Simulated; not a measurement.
## PH₉N₂O₄: ¹⁷O NMR of the central transition

Cell: a computed structure from the Materials Project (it need not be an observed phase).

Space group P2_1/c (No. 14); a = 10.8044, b = 6.7158, c = 8.1014 Å, β = 109.77°.

| site | Wyckoff | site symmetry | x | y | z |
| --- | --- | --- | --- | --- | --- |
| H1 | 4e | 1 | 0.1783 | 0.3679 | 0.5501 |
| H5 | 4e | 1 | 0.5227 | 0.6651 | 0.9128 |
| H9 | 4e | 1 | 0.4158 | 0.4793 | 0.8042 |
| H13 | 4e | 1 | 0.5021 | 0.6205 | 0.7022 |
| H17 | 4e | 1 | 0.3776 | 0.7269 | 0.7576 |
| H21 | 4e | 1 | 0.1761 | 0.8998 | 0.4971 |
| H25 | 4e | 1 | 0.1247 | 0.0230 | 0.2986 |
| H29 | 4e | 1 | 0.1686 | 0.7774 | 0.3117 |
| H33 | 4e | 1 | 0.0265 | 0.8431 | 0.3430 |
| P | 4e | 1 | 0.2491 | 0.3910 | 0.3170 |
| N41 | 4e | 1 | 0.4532 | 0.6197 | 0.7933 |
| N45 | 4e | 1 | 0.1235 | 0.8872 | 0.3617 |
| O49 | 4e | 1 | 0.2045 | 0.4699 | 0.4753 |
| O53 | 4e | 1 | 0.2638 | 0.5844 | 0.2223 |
| O57 | 4e | 1 | 0.3788 | 0.2730 | 0.3897 |
| O61 | 4e | 1 | 0.1374 | 0.2573 | 0.1968 |

One atom of each set is listed.

Computed with an electronic-structure code: DFT, PBE, plane waves and PAW, scalar-relativistic, 420 eV cutoff, Γ-centred 3×4×3 k-points, Fermi–Dirac smearing 0.02 eV.

¹⁷O has I = 5/2 and Q = -25.58 mb (Pyykkö 2018); at 16.4 T its Larmor frequency is ν₀ = 94.7 MHz. Only the quadrupole interaction is simulated: positions count from each site's isotropic chemical shift, and shift anisotropy, dipolar and J coupling are left out.

Q: Simulate the second-order pattern (static powder, Gaussian broadening 0.2 kHz) of site O61 (1 P at 1.55 Å; also 3 H at 1.63–1.80 Å).

A: The calculation gives C_Q = -5.09 MHz and η = 0.21, so ν_Q = 0.763 MHz and the centre of gravity lies at -17.5 ppm (-1.66 kHz).

| offset (kHz) | height |
| --- | --- |
| -7.16 | 0 |
| -6.67 | 18 |
| -6.18 | 53 |
| -5.69 | 58 |
| -5.21 | 65 |
| -4.72 | 81 |
| -4.23 | 100 |
| -3.74 | 72 |
| -3.25 | 62 |
| -2.76 | 56 |
| -2.27 | 53 |
| -1.79 | 51 |
| -1.30 | 50 |
| -0.81 | 49 |
| -0.32 | 49 |
| 0.17 | 42 |
| 0.66 | 40 |
| 1.15 | 44 |
| 1.63 | 51 |
| 2.12 | 64 |
| 2.61 | 99 |
| 3.10 | 62 |
| 3.59 | 18 |
| 4.08 | 0 |

At O61 V_zz points along its bond to P (within 2°).

Cost: the run behind this (64 atoms in its input) took 3 min of wall time on one thread of Arm Neoverse V1, with a peak memory of 1.4 GiB. Launch command: `dft run input.yaml --threads 1 --pin off --max-ram 3072MiB --backend cpu --events-out ev --progress --plain --runs-dir out`. The host was shared, and the program was a development build.
